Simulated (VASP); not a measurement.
The system is ZrO2.

```
CELL_PARAMETERS angstrom
3.59610 0.00000 0.00000
0.00000 3.59610 0.00000
0.00000 0.00000 5.17700
ATOMIC_POSITIONS crystal
Zr 0.50000 0.50000 0.50000
Zr 0.00000 0.00000 0.00000
O 0.50000 0.00000 0.79700
O 0.50000 0.00000 0.29700
O 0.00000 0.50000 0.70300
O 0.00000 0.50000 0.20300
```

| Item | Value |
| --- | --- |
| Program | VASP 6.6.1 |
| Task | relaxation of cell and atoms |
| Functional | BLYP |
| Dispersion | D4 |
| Potentials or basis | VASP PAW PBE potentials, release 64 (Zr_sv, O) |
| Cutoff | 600 eV |
| k mesh | 7 × 7 × 5 |
| Occupations | fermi-dirac, width 0.05 eV |
| Spin | no spin polarisation |

At the start: pressure 5.6 GPa; volume 11.16 Å³/atom.

Problem. How do energy, volume and symmetry change on relaxing?

Solution. Over 11 steps the energy falls by 7.5 meV/atom and the volume is 11.56 Å³/atom (+3.6 %); space group P4_2/nmc (No. 137, to 0.05 Å).

The path:
```tsv
step	energy change (eV)	largest force (eV/Å)	pressure (GPa)	volume (Å³)
1	0.0000	0.0286	5.64	66.95
2	0.0194	0.2807	-6.79	70.82
3	-0.0285	0.1419	-0.12	68.60
4	-0.0285	0.1398	-0.04	68.57
5	-0.0324	0.1320	0.03	68.65
6	-0.0386	0.1061	0.21	68.87
7	-0.0392	0.0934	0.31	68.97
8	-0.0415	0.0746	0.17	69.08
9	-0.0449	0.0223	-0.21	69.40
10	-0.0451	0.0077	-0.30	69.49
11	-0.0452	0.0040	0.07	69.38
```

Final structure:
```xyz
6
Lattice="3.6227 0.0000 0.0000 0.0000 3.6227 0.0000 0.0000 0.0000 5.2864" Properties=species:S:1:pos:R:3 pbc="T T T"
Zr    1.8113    1.8113    2.6432
Zr    0.0000    0.0000    0.0000
O     1.8113    0.0000    4.2666
O     1.8113    3.6227    1.6234
O     0.0000    1.8113    3.6629
O     0.0000    1.8113    1.0197
```

Caveat: the PAW data sets were made with another functional, which shifts forces and pressure a little.

Time and hardware: the BLYP+D4 cell relaxation behind this (6 atoms in its input) needed 13 min of wall time on one MPI rank of Intel Xeon 6975P-C (Granite Rapids). Launch command: `mpirun -np 1 vasp_std > vasp.out`. The host was shared, so the time is rough.
